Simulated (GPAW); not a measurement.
Runs of GPAW 26.7.0 on NaBi. Symmetry: P4/mmm, No. 123, tetragonal system. Conventional cell: a = 3.405 Å, b = 3.405 Å, c = 4.867 Å, α = 90.00°, β = 90.00°, γ = 90.00°. Bi (site symmetry 4/mmm) is surrounded by 4 Bi at 3.41 Å and 8 Na at 3.42 Å. Na (site symmetry 4/mmm) has 4 Na at 3.41 Å and 8 Bi at 3.42 Å as nearest neighbours. The cell is a database's computed one.

```tsv
task	level	potentials or basis	spin	cell	k mesh	cutoff (eV)	maxiter	band path	band points	eigensolver	spin axis theta (degrees)	other keys	mesh quality	gap on the mesh (eV)	pressure (GPa)
band structure	LDA	PAW data sets generated in the run's folder for this functional, pw	off	as given	6 × 6 × 4	800	150	GXMGZRAZ,XR,MA	100	-	-	-	not flagged	-	-1.9
band structure	BLYP	PAW data sets generated in the run's folder for this functional, pw	SOC, no magnetisation	as given	6 × 6 × 4	800	150	GXMGZRAZ,XR,MA	100	davidson	0	-	not flagged	-	2.6
band structure	r2SCAN	GPAW PAW data sets (gpaw-data 1.2.1), pw	SOC, no magnetisation	as given	6 × 6 × 4	800	150	GXMGZRAZ,XR,MA	100	-	90	-	not flagged	-	0.0
single point	PBE	GPAW PAW data sets (gpaw-data 1.2.1), pw	off	as given	12 × 12 × 9	800	80	-	-	-	-	several, not listed	not flagged	none	0.8
band structure	PBE	PAW data sets generated in the run's folder for this functional, pw	off	as given	6 × 6 × 4	800	150	GXMGZRAZ,XR,MA	60	-	-	-	not flagged	-	(b)
band structure	LDA	the program's PAW data sets (release 1.2.1) made for this functional, pw	SOC, no magnetisation	as given	6 × 6 × 4	800	150	GXMGZRAZ,XR,MA	100	-	54.7	-	not flagged	-	-1.9
one-shot levels on a semilocal density	LDA	the program's PAW data sets (release 1.2.1) made for this functional, pw	off	as given	3 × 3 × 3	600	150	-	-	-	-	-	coarse	none	-1.6
band structure	BP86	PAW data sets generated in the run's folder for this functional, pw	SOC, no magnetisation	as given	6 × 6 × 4	800	150	GXMGZRAZ,XR,MA	80	-	90	-	not flagged	-	(a)
relaxation of cell and atoms	PBE+D3(BJ)	GPAW PAW data sets (gpaw-data 1.2.1), pw	off	relaxed	6 × 6 × 4	800	150	-	-	-	-	-	not flagged	none	-0.1
relaxation of cell and atoms	PBE	GPAW PAW data sets (gpaw-data 1.2.1), pw	off	relaxed to 1 GPa	6 × 6 × 4	800	150	-	-	-	-	-	not flagged	none	1.0
```

Alike in all rows: smearing fermi-dirac 0.05 eV.

Problem. Estimate the missing entries.

Solution. (a) 1.2; (b) 0.9.

Caveats: some runs use coarse meshes; spin-orbit coupling is left out, which moves the levels of the heavy elements (some runs); spin-orbit coupling was added after a scalar SCF, so levels and gaps hold it while energy, forces, pressure and moments don't (some runs); this program's spin-orbit splittings come out too wide for heavy elements (some runs); the real-space grid changes only in steps as the cell moves (some runs); the PAW data sets were made with another functional, which shifts forces and pressure a little (some runs); the cutoff is short for stress and forces, so pressures can be off by a GPa or more (some runs); one-shot exact exchange on a metal's smeared states is rough (some runs).

A k mesh can miss the band edges, and rows without SOC leave out spin-orbit coupling on Bi.

A gap of «none» marks a metal or a gap under the smearing width.

Cost: 10 timed runs behind this (inputs of 2 atoms) took 68 s to 4.8 min of wall time each (median 1.9 min), on one thread of Arm Neoverse V1 or Intel Xeon Platinum 8259CL (Skylake/Cascade Lake). Of these: PBE band structure, 68 s; BLYP band structure, 84 s; LDA band structure (2 runs), 91 to 98 s each; PBE single point, 2.2 min; r2SCAN band structure, 4.6 min; PBE cell relaxation, 4.8 min. The times give a sense of scale, and aren't a controlled comparison. The hosts were shared with other jobs.
